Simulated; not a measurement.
# MoW (Cmmm) in the unnamed code: convergence with ecutfock ratio

Aim: find how far ecutfock ratio must go before the results for MoW settle, at HSE06. This setting moves, with any that are tied to it; all else stays.

Everything below comes from runs of the unnamed code. Logs are shortened: lines on timing, memory, paths and dates and some standing lists are left out, and cuts for length are marked.

### 1 The structure

Symmetry: Cmmm, No. 65, orthorhombic system. The conventional cell has a = 3.159 Å, b = 4.469 Å, c = 4.487 Å, α = 90.00°, β = 90.00°, γ = 90.00°. Around W (site symmetry mmm) lie 4 W at 2.74 Å and 4 Mo at 2.74 Å. Mo (site symmetry mmm) is surrounded by 4 Mo at 2.74 Å and 4 W at 2.74 Å.

The cell comes from a database or a generator and needn't be the stable form of this composition.

### 2 With ecutfock ratio 1

File input.yaml:

```yaml
crystal:
  lattice:
    - [1.5792827, -2.23429939, 0.0]
    - [1.5792827, 2.23429939, 0.0]
    - [0.0, 0.0, 4.48659404]
  atoms:
    - { symbol: W, position: [0.5, 0.5, 0.5] }
    - { symbol: Mo, position: [0.0, 0.0, 0.0] }
hamiltonian:
  xc: hse06
  pseudopotentials: { kind: paw, level: accurate }
kpoints:
  mp_grid: { grid: [5, 5, 3] }
scf:
  occupations: { method: gaussian, width: 0.1 }
  exx: { ecutfock_ratio: 1 }
output:
  forces: true
  stress: true
  eigenvalues: true
```

Potentials or basis: unnamed-code PAW earlier set.

Started as:

```bash
dft run input.yaml --threads 2 --pin off --max-ram 5632MiB --backend cpu --events-out ev --progress --plain --runs-dir out
```

It took 17 s on 2 threads of AMD EPYC 9R45 (Zen 5), shared host; peak memory 1.5 GiB.

What came out:

```yaml
Free_energy: -22840.5026 eV
Pressure: -3.8 GPa
Band_gap_on_the_k_mesh: none (metal or under the smearing width)
```

### 3 With ecutfock ratio 2

input.yaml: that of step 2 with these lines changed.

```diff
@@ -15,3 +15,3 @@
   occupations: { method: gaussian, width: 0.1 }
-  exx: { ecutfock_ratio: 1 }
+  exx: { ecutfock_ratio: 2 }
 output:
```

Potentials or basis: unnamed-code PAW earlier set.

Started as:

```bash
dft run input.yaml --threads 2 --pin off --max-ram 5632MiB --backend cpu --events-out ev --progress --plain --runs-dir out
```

Run time: 20 s. Hardware: 2 threads of AMD EPYC 9R45 (Zen 5), shared host; peak memory 1.7 GiB.

What came out:

```
Free energy            : -22840.5052 eV
Pressure               : -3.8 GPa
Band gap on the k mesh : none (metal or under the smearing width)
```

### 4 With ecutfock ratio 3

input.yaml: that of step 3 with these lines changed.

```diff
@@ -15,3 +15,3 @@
   occupations: { method: gaussian, width: 0.1 }
-  exx: { ecutfock_ratio: 2 }
+  exx: { ecutfock_ratio: 3 }
 output:
```

Started as:

```bash
dft run input.yaml --threads 2 --pin off --max-ram 5632MiB --backend cpu --events-out ev --progress --plain --runs-dir out
```

It took 21 s on 2 threads of AMD EPYC 9R45 (Zen 5), shared host; peak memory 1.9 GiB.

Results (log left out):

| Item | Value |
| --- | --- |
| Free energy | -22840.5052 eV |
| Pressure | -3.8 GPa |
| Band gap on the k mesh | none (metal or under the smearing width) |

### 5 With ecutfock ratio 4

input.yaml: that of step 4 with these lines changed.

```diff
@@ -15,3 +15,3 @@
   occupations: { method: gaussian, width: 0.1 }
-  exx: { ecutfock_ratio: 3 }
+  exx: { ecutfock_ratio: 4 }
 output:
```

Potentials or basis: unnamed-code PAW earlier set.

Started as:

```bash
dft run input.yaml --threads 2 --pin off --max-ram 5632MiB --backend cpu --events-out ev --progress --plain --runs-dir out
```

The log of the run:

```text
Warning: output.stress: scf.convergence.dr2_threshold = 1e-7 eV (the SCF's general default) is looser than the 2e-10 eV advised for a printed stress (1e-10 eV for each atom of the cell: 2). What an SCF threshold leaves in a stress goes as its square root, and in the free energy as the threshold itself, and one threshold admits the most on a small cell: of the crystals measured, under no hybrid functional and no lock of the moments, on runs that ended without the residual-converged pass, on stresses that held no estimate of that error, the worst erred by over 100 MPa in a component at 1e-7 eV an atom and by under 5 at 1e-10. Set scf.convergence.dr2_threshold to 2e-10 eV or tighter. The threshold is an SCF's pass mark: one that does not reach it within its budget of iterations ends unconverged, or closes short of it on a stop that the run arms, and scf.convergence.dr2_threshold's page says what that costs each kind of run
Warning: output.stress: scf.exx.energy_threshold = 1e-6 eV is looser than the 2e-8 eV advised for a stress under a hybrid functional (1e-8 eV for each atom of the cell: 2). Every SCF of the exchange loop can meet its threshold on dr2 while the loop round them stops early: no threshold on dr2 bounds what that leaves in the stress. Set scf.exx.energy_threshold to 2e-8 eV or tighter. The threshold is the loop's pass mark: a loop that does not reach it within its budget of cycles ends unconverged, and scf.exx.energy_threshold's page has the law
Warning: RAYON_NUM_THREADS=2 ignored (pool sized by the plan → 2); use --threads N
Engine: dft, x86_64-unknown-linux-gnu
Pseudopotentials: kind: paw, level: accurate
Pseudopotential: W, paw, valence charge 28, recommended cutoff 880 eV (high), W.paw
Pseudopotential: Mo, paw, valence charge 14, recommended cutoff 640 eV (high), Mo.paw
Functional definition: HSE06
  parameter a = 0.25
  parameter omega = 0.11/bohr
  exchange = pbe_x - a*pbe_x_sr(omega) + a*exact_x_sr(omega)
  correlation = pbe_c
Crystal: 2 atoms, lattice volume = 31.663 Å³
Basis set: ecut = 880 eV, 1905 PW (Γ), exchange–correlation on 54×54×90 points (8 copies of the dense FFT grid, shifted against one another)
Bands: 26, of which v1, the nominal top of the filled ones, is band 21 counted from 1 (20 counted from 0)
Symmetry: 8 space group operations
Space group: Cmmm (ITA 65), of the structure as read, at distance tolerance 3.2e-5 Å
k-points: 18 of 75
Non-local potential: W, projectors of the file, l = 0: 3, l = 1: 3, l = 2: 2, l = 3: 3
Non-local potential: Mo, projectors of the file, l = 0: 3, l = 1: 3, l = 2: 2, l = 3: 2
PAW form: soft (Blöchl's): semilocal exchange-correlation on the pseudo side does not see the compensation charge
PAW frozen core: W, regenerated for the run's functional, and the local potential with it (the file was generated under x = pbe(κ = 0.804, μ = 0.2195149727645171), c = pbe(β = 0.06672455060314922))
PAW frozen core: Mo, regenerated for the run's functional, and the local potential with it (the file was generated under x = pbe(κ = 0.804, μ = 0.2195149727645171), c = pbe(β = 0.06672455060314922))
PAW one-centre angular grid: W, 590 points (default); XC on 96 Gauss nodes
PAW one-centre angular grid: Mo, 590 points (default); XC on 64 Gauss nodes
Initial density: superposition of atomic densities (chi_scale 0.1, normalization cell, long waves kept (reshape's long-wave potential 0.00 eV rms))
Initial wavefunctions: pseudopotential atomic-orbital guess
Functional: x = pbe(κ = 0.804, μ = 0.2195149727645171), c = pbe(β = 0.06672455060314922), warm-up for x = pbe(κ = 0.804, μ = 0.2195149727645171) + 0.25 (exact − pbe) at short range (hse, ω = 0.20786987370883472 Å⁻¹), c = pbe(β = 0.06672455060314922); HSE06 as pw.x's `hse` composes it (authors' and Libxc's form: `xc: wpbeh`)
SCF iter   1: F=—  HF=-22838.856005 eV  |F-HF|=—  |Δ(HF+E_count)|=         —  Δρ=8.88e-2  dr2=2.48e0  ethr=1.00e-1  ⟨swp⟩=3.7  Hψ=1127  notcnv=0
preconditioner: auto → none  [insulator: Δε(μ)=0.547 eV  Ē_g=24.958 eV  σ=0.100 eV  W_gap=0.72  n_scr=18 (ndim 8)  ℏωp=40.7 eV  f_vac=0.000  D(μ)=0.98/eV (n_scr^D=2)]
iter 2 solved again at ethr=4.41e-4 eV; its pass at ethr=5.90e-3 eV (dr2=1.85e-1 eV) is discarded
SCF iter   2: F=—  HF=-22838.118731 eV  |F-HF|=—  |Δ(HF+E_count)|=   7.37e-1  Δρ=3.37e-2  dr2=1.84e-1  ethr=4.41e-4  ⟨swp⟩=2.9  Hψ=2127  notcnv=0
SCF iter   3: F=—  HF=-22838.080349 eV  |F-HF|=—  |Δ(HF+E_count)|=   3.84e-2  Δρ=9.90e-3  dr2=9.74e-3  ethr=4.38e-4  ⟨swp⟩=3.1  Hψ=1053  notcnv=0  defer=1
SCF iter   4: F=—  HF=-22838.080846 eV  |F-HF|=—  |Δ(HF+E_count)|=   4.97e-4  Δρ=2.68e-3  dr2=7.93e-4  ethr=2.32e-5  ⟨swp⟩=3.2  Hψ=988  notcnv=0
SCF iter   5: F=—  HF=-22838.080942 eV  |F-HF|=—  |Δ(HF+E_count)|=   9.69e-5  Δρ=3.23e-4  dr2=2.68e-5  ethr=1.89e-6  ⟨swp⟩=3.3  Hψ=998  notcnv=0
SCF iter   6: F=—  HF=-22838.080946 eV  |F-HF|=—  |Δ(HF+E_count)|=   3.30e-6  Δρ=9.52e-5  dr2=7.75e-6  ethr=6.38e-8  ⟨swp⟩=3.8  Hψ=1127  notcnv=0
SCF iter   7: F=—  HF=-22838.080945 eV  |F-HF|=—  |Δ(HF+E_count)|=   1.08e-6  Δρ=3.48e-5  dr2=3.88e-7  ethr=1.85e-8  ⟨swp⟩=2.2  Hψ=856  notcnv=0
[... 19 lines left out ...]
hybrid outer 1: dexx = +2.199e-2 eV, tail = 1.58e-4 eV
Exchange kernel: α = 0.2500, screened, ω = 0.2079 Å⁻¹, Wigner–Seitz truncation, v(0) = 1010.0434 eV·Å³, q-mesh 5×5×3, nearest image of the exchange supercell L = 13.46 Å, pair-density grid 25×25×45, without the augmentation charges, whose exchange is taken in its separable form by FFT convolution over the k-point mesh, smooth part of the exact exchange by density-matrix convolution
Frozen-core exchange: fock
SCF iter   1: F=—  HF=-22840.505240 eV  |F-HF|=—  |Δ(HF+E_count)|=         —  Δρ=1.20e-4  dr2=1.03e-5  ethr=1.89e-6  ⟨swp⟩=3.3  Hψ=994  notcnv=0
preconditioner: auto → none  [insulator: Δε(μ)=0.281 eV  Ē_g=22.289 eV  σ=0.100 eV  W_gap=0.95  n_scr=18 (ndim 8)  ℏωp=33.6 eV  f_vac=0.000  D(μ)=0.12/eV (n_scr^D=0)]
SCF iter   2: F=—  HF=-22840.505247 eV  |F-HF|=—  |Δ(HF+E_count)|=   7.25e-6  Δρ=2.18e-4  dr2=4.69e-5  ethr=2.42e-8  ⟨swp⟩=4.1  Hψ=1258  notcnv=0
SCF iter   3: F=—  HF=-22840.505242 eV  |F-HF|=—  |Δ(HF+E_count)|=   5.84e-6  Δρ=3.47e-5  dr2=1.40e-7  ethr=2.42e-8  ⟨swp⟩=3.5  Hψ=950  notcnv=0
SCF iter   4: F=—  HF=-22840.505242 eV  |F-HF|=—  |Δ(HF+E_count)|=   3.63e-9  Δρ=1.29e-5  dr2=1.90e-8  ethr=3.23e-10  ⟨swp⟩=3.8  Hψ=1072  notcnv=0  defer=1
SCF iter   5: F=-22840.505242 eV  HF=-22840.505242 eV  |F-HF|=8.73e-11  |Δ(HF+E_count)|=   3.66e-9  Δρ=1.56e-6  dr2=2.63e-10  ethr=4.40e-11  ⟨swp⟩=4.1  Hψ=1120  notcnv=0  defer=3
SCF 3 converged in 5 iterations: F = -22840.505242 eV  dr2 = 2.63e-10
  Residual-converged pass: ⟨swp⟩=3.7  Hψ=1262  notcnv=0  max |occ|·‖R‖ = 2.4e-6 eV (tolerance 2.4e-6 eV)  dr2=2.74e-10  dr2_onsite=3.02e-11  max |Δocc| = 1.1e-12
hybrid outer 2: dexx = +9.456e-7 eV, tail = 7.85e-9 eV, Δε = 5.88e-3 eV (about 9.54e-5 eV left of the loop's levels)
hybrid SCF converged: 2 outer / 11 inner (+10 warm-up), last move |dexx| = 9.46e-7 eV, tail = 7.85e-9 eV
Stability not checked: this state was not tested for a lower state beside it, because the functional holds exact exchange (a hybrid, or Hartree-Fock), whose exchange loop this test does not read (fock_operator; see scf.lower_state_search)
Free energy (F): -22840.505242 eV
Frozen-core exchange: fock
Harris-Foulkes:  -22840.505242 eV  (|F-HF|=8.73e-11)
Internal energy: -22840.504653 eV  (E = F + TS)
E sigma→0 (E₀):  -22840.504947 eV
Entropy (-TS):   -0.000589 eV (-0.294 meV/atom)
Fermi energy:    24.085801 eV
--- Per-component energies (eV) ---
  E_band       = -245.885730
  E_kinetic    = 1312.992046
  E_local      = -10757.363432  (includes V_loc(G=0)·N_el)
  E_nonlocal   = 1886.819226
  E_hartree    = 3520.800834
  E_xc         = -499.040934
  E_vxc        = -482.464659  (∫ρ·V_xc dr)
  E_exx        = -174.355266  (= α·E_x^exact, valence–valence)
  E_paw        = -10497.180968  (= ΣΔE_a)
  E_vpaw       = 1101.240016  (= ΣTr[D̂ρ^β])
  E_aug_tail   = -0.000000  (compensation charges beyond the density's cutoff)
  E_ewald      = -7632.789409
  E_core_change = -0.386749  (= ΣΔE_core)
  E_smearing   = -0.000589  (= −TS)
  E_closure    = -0.000001  (closes the sum)
  Σ components = -22840.505242   (vs F -22840.505242, Δ=3.64e-12)
--- Forces (eV/Å), atoms counted from 1 ---
  atom   1  W     -0.00000000     0.00000000     0.00000000
  atom   2  Mo    -0.00000000     0.00000000     0.00000000
  max |Σ_I F_I| component: 2.56e-29 eV/Å
--- Stress (GPa, compression-positive) ---
       -2.088121       0.000000       0.000000
        0.000000      -1.044699       0.000000
        0.000000       0.000000      -8.118289
  P = ⅓ Tr σ = -3.7504 GPa (-37.504 kbar)
--- Band table (eV; the first three rows and the last of 18) ---
  k-point 0: bands = ["-53.9663", "-41.2482", "-17.0099", "-16.3237", "-16.0707", "-13.7351", "-13.3342", "-13.1466", "-8.4730", "-8.4699", "-8.4617", "-8.4591", "-8.4584", "-8.4560", "-8.3980", "14.3181", "17.6567", "20.0333", "22.5849", "22.6096", "22.6440", "24.9944", "26.5040", "26.6753", "27.1068", "27.8331"]
  k-point 1: bands = ["-53.9660", "-41.2501", "-16.8903", "-16.3134", "-16.0705", "-13.8999", "-13.3509", "-13.1464", "-8.4733", "-8.4700", "-8.4617", "-8.4601", "-8.4592", "-8.4560", "-8.3989", "15.4766", "17.8871", "20.5745", "21.8578", "22.2661", "22.7329", "23.9556", "25.9266", "26.6177", "26.6533", "27.5153"]
  k-point 2: bands = ["-53.9377", "-41.1988", "-16.9053", "-16.6238", "-16.1798", "-13.7513", "-13.6731", "-13.2410", "-8.4726", "-8.4663", "-8.4617", "-8.4588", "-8.4582", "-8.4552", "-8.4081", "15.7685", "18.8407", "20.3795", "21.9326", "22.0570", "22.6348", "24.2372", "25.8178", "26.4171", "27.1303", "27.9737"]
  k-point 17: bands = ["-53.8366", "-41.0270", "-17.2431", "-16.7816", "-16.6392", "-14.3268", "-13.8225", "-13.6750", "-8.4814", "-8.4745", "-8.4692", "-8.4485", "-8.4434", "-8.4383", "-8.4330", "18.6003", "18.9657", "19.1479", "21.4841", "21.7192", "24.8527", "25.4767", "25.7315", "27.9077", "29.0867", "29.0946"]
```

It took 24 s on 2 threads of AMD EPYC 9R45 (Zen 5), shared host; peak memory 1.9 GiB.

Results:

```
Free energy            : -22840.5052 eV
Pressure               : -3.8 GPa
Band gap on the k mesh : none (metal or under the smearing width)
```

### 6 The series at a glance

| ecutfock ratio | energy less the tightest run, at zero smearing (meV/atom) | SCF cycles | CPU time (s) | peak memory (GiB) |
| --- | --- | --- | --- | --- |
| 1 | 1.32 | 21 | 32 | 1.5 |
| 2 | 0.00 | 21 | 37 | 1.7 |
| 3 | 0.00 | 21 | 39 | 1.9 |
| 4 | 0.00 | 21 | 44 | 1.9 |

Against the tightest run, the energy stays within 1 meV/atom from 2 on. The tightest run that finished is the yardstick and may itself not be fully converged.

Caveats: all runs use coarse meshes; the PAW data sets come from PBE, with cores solved anew for the run's functional, which leaves a small shift of forces and pressure; the thresholds are loose for stress.
